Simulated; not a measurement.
Debugging a calculation of MnGa4

Someone meant to compute MnGa4 with PBEsol, plane waves and PAW and wrote this input.

```yaml
crystal:
  lattice:
    - [-2.77186439, 2.77186439, 2.77186439]
    - [2.77186439, -2.77186439, 2.77186439]
    - [2.77186439, 2.77186439, -2.77186439]
  atoms:
    - { symbol: Mn, position: [0.0, 0.0, 0.0], spin: 0.65 }
    - { symbol: Ga, position: [0.0, 0.0, 0.5] }
    - { symbol: Ga, position: [0.0, 0.5, 0.0] }
    - { symbol: Ga, position: [0.5, 0.0, 0.0] }
    - { symbol: Ga, position: [0.5, 0.5, 0.5] }
basis:
  ecutwfc: 420
kpoints:
  mp_grid: { grid: [10, 10, 10] }
hamiltonian:
  xc: pbesol
scf:
  occupations: { method: gaussian, width: 0.1 }
  max_iter: 12
  convergence: { dr2_threshold: "1e-19 eV" }
output:
  forces: true
  stress: true
  eigenvalues: true
  populations: true
magnetization:
  spin_polarized: true
```

Command:

```bash
dft run input.yaml --threads 1 --pin off --max-ram 2560MiB --backend cpu --events-out ev --progress --plain --runs-dir out
```

Output, shortened (HF is the Harris–Foulkes energy, dr2 the density residual in eV):

```text
Pseudopotential: Mn, paw, valence charge 15, recommended cutoff 420 eV (normal)
Pseudopotential: Ga, paw, valence charge 13, recommended cutoff 420 eV (normal)
Crystal: 5 atoms, lattice volume = 85.188 Å³
Basis set: ecut = 420 eV, 1601 PW (Γ), exchange–correlation on 72×72×72 points (8 copies of the dense FFT grid, shifted against one another)
Bands: 41, of which v1, the nominal top of the filled ones, is band 34 counted from 1 (33 counted from 0)
Symmetry: 48 space group operations
Space group: Im-3m (ITA 229), of the structure as read, at distance tolerance 4.4e-5 Å
k-points: 47 of 1000
PAW frozen core: Mn, regenerated for the run's functional, and the local potential with it (the file was generated under x = pbe(κ = 0.804, μ = 0.2195), c = pbe(β = 0.0667))
PAW frozen core: Ga, regenerated for the run's functional, and the local potential with it (the file was generated under x = pbe(κ = 0.804, μ = 0.2195), c = pbe(β = 0.0667))
Initial density: superposition of atomic densities
Starting moments: Σ|m| = 0.65 μB on 1 of 5 sites
SCF iter   1: HF=-18842.082522 eV  Δρ=2.85e-2 (↑2.85e-2 ↓2.48e-2) dr2=2.95e0  dr2_m=2.99e-2  M=0.460 μB ∫|m|=0.550 μB
spin=Collinear: Kerker preconditioning applied to the charge; magnetization (m = ρ↑ − ρ↓) channel mixes plain (no charge-response kernel on spin).
SCF iter   2: HF=-18841.716984 eV  Δρ=1.98e-2 (↑1.98e-2 ↓1.93e-2) dr2=2.92e0  dr2_m=1.06e-2  M=0.543 μB ∫|m|=0.664 μB
SCF iter   3: HF=-18842.476597 eV  Δρ=1.66e-2 (↑1.66e-2 ↓1.58e-2) dr2=2.33e0  dr2_m=3.97e-3  M=0.550 μB ∫|m|=0.686 μB
SCF iter   4: HF=-18842.614098 eV  Δρ=6.90e-3 (↑6.69e-3 ↓6.90e-3) dr2=2.97e-1  dr2_m=2.88e-4  M=0.521 μB ∫|m|=0.668 μB
   ...
SCF iter  10: HF=-18842.517788 eV  Δρ=2.10e-5 (↑2.10e-5 ↓1.82e-5) dr2=1.59e-6  dr2_m=2.23e-9  M=0.547 μB ∫|m|=0.743 μB
SCF iter  11: HF=-18842.517788 eV  Δρ=5.06e-6 (↑5.06e-6 ↓3.70e-6) dr2=5.10e-8  dr2_m=7.72e-10  M=0.547 μB ∫|m|=0.743 μB
SCF iter  12: HF=-18842.517788 eV  Δρ=1.38e-6 (↑1.38e-6 ↓1.38e-6) dr2=6.01e-9  dr2_m=5.70e-12  M=0.546 μB ∫|m|=0.743 μB
Error: did not converge after 12 iterations: dr2 = 6.01e-9 (threshold 1.00e-19), under the density mixer `msr1`, which `scf.mixing.algorithm: auto` chose by the deck's other keys (type `scf.mixing.algorithm: msr1` to keep it); raise `scf.max_iter`, which need not help a stalled SCF …
```

**Question.** What is wrong, and how is it cured?

**Answer.** The fault is an SCF threshold too tight for the iterations allowed. The residual can't fall so far within the iterations allowed. The cure is the default threshold.

The change to the input (which also takes the starting moments of the reference run):

```diff
 crystal:
   atoms:
-    - { symbol: Mn, position: [0.0, 0.0, 0.0], spin: 0.65 }
+    - { symbol: Mn, position: [0.0, 0.0, 0.0], spin: 0.59 }
 scf:
-  max_iter: 12
-  convergence: { dr2_threshold: "1e-19 eV" }
```

With the mended input the run converges and gives a pressure of -1.85 GPa, site moments (μB) Mn +0.59.

The mended run took 51 s on 1 thread of Intel(R) Xeon(R) Processor @ 2.50GHz (Skylake/Cascade Lake), with other jobs on the host, peak memory 0.57 GiB.